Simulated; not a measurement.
**FeBiO3, settings compared**

Launch command:

```bash
dft run input.yaml --threads 1 --pin off --max-ram 2560MiB --backend cpu --events-out ev --progress --plain --runs-dir out
```

Input:

```yaml
crystal:
  lattice:
    - [2.79110162, 1.61144775, 4.63294841]
    - [-2.79110162, 1.61144775, 4.63294841]
    - [0.0, -3.2228955, 4.63294841]
  atoms:
    - { symbol: Bi, position: [0.0, 0.0, 0.0] }
    - { symbol: Bi, position: [0.5, 0.5, 0.5] }
    - { symbol: Fe, position: [0.22153, 0.22153, 0.22153] }
    - { symbol: Fe, position: [0.72153, 0.72153, 0.72153] }
    - { symbol: O, position: [0.40139, 0.52219, 0.93599] }
    - { symbol: O, position: [0.93599, 0.40139, 0.52219] }
    - { symbol: O, position: [0.52219, 0.93599, 0.40139] }
    - { symbol: O, position: [0.43599, 0.02219, 0.90139] }
    - { symbol: O, position: [0.02219, 0.90139, 0.43599] }
    - { symbol: O, position: [0.90139, 0.43599, 0.02219] }
  symmetry: { tolerance: 0.0003 }
kpoints:
  mp_grid: { grid: [4, 4, 4], shift: [0, 0, 0] }
magnetization:
  spin_polarized: false
scf:
  occupations: { method: cold, width: 0.0232 }
hamiltonian:
  pseudopotentials: { kind: paw }
  xc: r2scan
basis:
  ecutwfc: 500
output:
  forces: true
  stress: true
  eigenvalues: true
```

Origin of the cell: a database entry, scaled a little.

Output of this run (shortened):

```
Warning: crystal.lattice misses the space group found at crystal.symmetry.tolerance 3.0e-4 in a digit that the deck types, which is why this is a warning: making the lattice exact moves one o […]
Pseudopotentials: kind: paw
Pseudopotential: Bi, paw, valence charge 15, recommended cutoff 500 eV (meta_gga), Bi.paw
Pseudopotential: Fe, paw, valence charge 16, recommended cutoff 500 eV (meta_gga), Fe.paw
Pseudopotential: O, paw, valence charge 6, recommended cutoff 500 eV (meta_gga), O.paw
Functional definition: r2SCAN
  exchange = r2scan_x(k0 = k0, k1 = k1, a1 = a1)
  correlation = r2scan_c
Crystal: 10 atoms, lattice volume = 125.026 Å³
Basis set: ecut = 500 eV, 3161 PW (Γ), exchange–correlation on 180×180×180 points (64 copies of the dense FFT grid, shifted against one another)
Bands: 59, of which v1, the nominal top of the filled ones, is band 49 counted from 1 (48 counted from 0)
[… 12 lines left out …]
Initial density: superposition of atomic densities (neutral atoms: chi_scale 0, normalization atom), corrected by the library's trained network
Functional: x = r2scan, c = r2scan; τ floored in thin density (d = 2e-4 eV/Å³)
SCF iter   1: F=—  HF=-37200.447585 eV  Δρ=2.19e-2  dr2=3.92e-1  dr2_τ=4.30e-1  defer=5
SCF iter   2: F=—  HF=-37200.786346 eV  S|Δr|=    0.00e0  Δρ=2.32e-2  dr2=4.69e-1  dr2_τ=2.79e-2  defer=59
SCF iter   3: F=—  HF=-37200.742238 eV  S|Δr|=    0.00e0  Δρ=9.57e-3  dr2=5.25e-2  dr2_τ=2.91e-3  defer=59
SCF iter   4: F=—  HF=-37200.750896 eV  S|Δr|=    0.00e0  Δρ=3.26e-3  dr2=5.20e-3  dr2_τ=7.64e-4  defer=54
SCF iter   5: F=—  HF=-37200.751242 eV  S|Δr|=    0.00e0  Δρ=9.72e-4  dr2=8.96e-4  dr2_τ=5.18e-5  defer=54
SCF iter   6: F=—  HF=-37200.751340 eV  S|Δr|=    0.00e0  Δρ=5.99e-4  dr2=4.09e-4  dr2_τ=1.38e-5  defer=28
SCF iter   7: F=—  HF=-37200.751319 eV  S|Δr|=    0.00e0  Δρ=2.18e-4  dr2=4.75e-5  dr2_τ=4.98e-6  defer=28
SCF iter   8: F=—  HF=-37200.751414 eV  S|Δr|=    0.00e0  Δρ=1.37e-4  dr2=2.74e-5  dr2_τ=4.70e-7  defer=28
SCF iter   9: F=—  HF=-37200.751413 eV  S|Δr|=    0.00e0  Δρ=8.00e-5  dr2=8.70e-6  dr2_τ=2.43e-7  defer=28
SCF iter  10: F=-37200.751412 eV  HF=-37200.751412 eV  S|Δr|=    0.00e0  Δρ=8.47e-6  dr2=5.56e-8  dr2_τ=2.27e-9
SCF 1 converged in 10 iterations: F = -37200.751412 eV  dr2 = 5.56e-8
SCF converged after 10 iterations
Stability not checked: this state was not tested for a lower state beside it, because cold or Methfessel-Paxton smearing, or corrected tetrahedra, fill the levels in a way that the test cannot read (fill_not_monotonic; […]
Free energy (F): -37200.751412 eV
Harris-Foulkes:  -37200.751412 eV  (|F-HF|=1.14e-9)
Internal energy: -37200.749925 eV  (E = F + TS)
E sigma→0 (E₀):  -37200.750916 eV
Entropy (-TS):   -0.001487 eV (-0.149 meV/atom)
Fermi energy:    11.237121 eV
--- Per-component energies (eV) ---
  E_band       = -811.686413
  E_kinetic    = 2335.183028
  E_local      = -10062.517831  (includes V_loc(G=0)·N_el)
  E_nonlocal   = 1862.284477
  E_hartree    = 3842.189135
  E_xc         = -944.088695
  E_vxc        = -1273.711368  (∫ρ·V_xc dr)
  E_paw        = -25086.555648  (= ΣΔE_a)
  E_vpaw       = -1441.692543  (= ΣTr[D̂ρ^β])
  E_aug_tail   = 0.006150  (compensation charges beyond the density's cutoff)
  E_vtau       = 84.363492  (kinetic-family band-sum trace: ∫τ·v_τ [+ j·A + Jᵃ·Aᵃ] dr)
  E_ewald      = -9148.231040
  E_core_change = 0.980499  (= ΣΔE_core)
  E_smearing   = -0.001487  (= −TS)
  Σ components = -37200.751412   (vs F -37200.751412, Δ=0.00e0)
--- Forces (eV/Å), atoms counted from 1 ---
[… 5 lines left out …]
  atom   6  O      0.151740     0.055430     0.152739
  atom   7  O     -0.123874     0.103696     0.152739
  atom   8  O      0.123874     0.103696     0.152739
  atom   9  O      0.027866    -0.159126     0.152739
  atom  10  O     -0.151740     0.055430     0.152739
  max |Σ_I F_I| component: 7.57e-5 eV/Å
--- Stress (GPa, compression-positive) ---
      -14.419999       0.000000       0.000000
        0.000000     -14.419999      -0.000000
        0.000000      -0.000000     -14.042149
  P = ⅓ Tr σ = -14.2940 GPa (-142.940 kbar)
```

The same input was run again with these changes:

1. `basis.xc_grid` default → 3
2. `kpoints.mp_grid.shift` [0, 0, 0] → [0.5, 0.5, 0.5]
3. `crystal.symmetry` { tolerance: 0.0003 } → { detect: false }
4. `scf.convergence.dr2_threshold` default → 1.0e-11

| run | end | SCF iterations | P (GPa) | max force component (eV/Å) | moment (μB) | ΔE(σ→0) (meV/atom) |
| --- | --- | --- | --- | --- | --- | --- |
| base | converged | 10 | -14.29 | 0.841 | – | 0 |
| 1 | converged | 10 | -14.29 | 0.841 | – | 0.00 |
| 2 | converged | 11 | -14.34 | 0.797 | – | -0.91 |
| 3 | converged | 14 | -14.29 | 0.841 | – | 0.00 |
| 4 | converged | 16 | -14.29 | 0.841 | – | 0.00 |

Energies are compared only where functional, datasets, charge and starting cell are the same.

Caveats of the base run: no spin polarisation, so a magnetic state may lie lower; no spin-orbit coupling, though heavy elements are present; the k mesh is coarse if the cell is a metal.

Time of the base run: 11 s on 1 thread of Intel(R) Xeon(R) 6975P-C (Granite Rapids), with other jobs on the host, peak memory 0.83 GiB, from the program's own first density.
